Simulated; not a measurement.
## Al: the effect of target pressure

Crystal: Al.

```
Al
1.0
     2.81246    0.00000    0.00000
    -1.40623    2.43566    0.00000
     0.00000    0.00000    4.86685
Al
2
Direct
  0.33333 0.66667 0.25000
  0.66667 0.33333 0.75000
```

This isn't the form of Al at room conditions, which is fcc.

Alike in all runs:

| Property | Result |
| --- | --- |
| Program | unnamed code |
| Task | relaxation of cell and atoms |
| Functional | PBEsol |
| Potentials or basis | all-electron LAPW, scalar-relativistic |
| Basis error allowed | 0.001 eV/atom |
| k mesh | 11 × 11 × 6 |
| Occupations | fermi-dirac, width 0.05 eV |
| Spin | no spin polarisation |

Each run relaxes the cell or the atoms first.

```csv
target pressure,relaxed volume (Å³/atom)
0 GPa,16.31
5 GPa,15.44
10 GPa,14.76
20 GPa,?
30 GPa,12.95
```

Question: What does the run with target pressure 20 GPa give?

Answer: Relaxed volume 13.72 Å³/atom.

Worked out: In Murnaghan's law V^(-B') rises as a straight line in P. The other rows fit best with B' = 3.7, V0 = 16.31 Å³/atom and B0 = 82 GPa, which gives 13.72 Å³/atom at 20 GPa, against the run's 13.72.

Caveats: the volume moved by over 15 % (some runs).

Time and hardware: 5 timed runs behind this (PBEsol cell relaxation; inputs of 2 atoms) took 32 to 38 s of wall time each (median 34 s), on one thread of Intel Xeon at 2.5 GHz (Skylake/Cascade Lake). The hosts were shared with other jobs. The program was a development build.
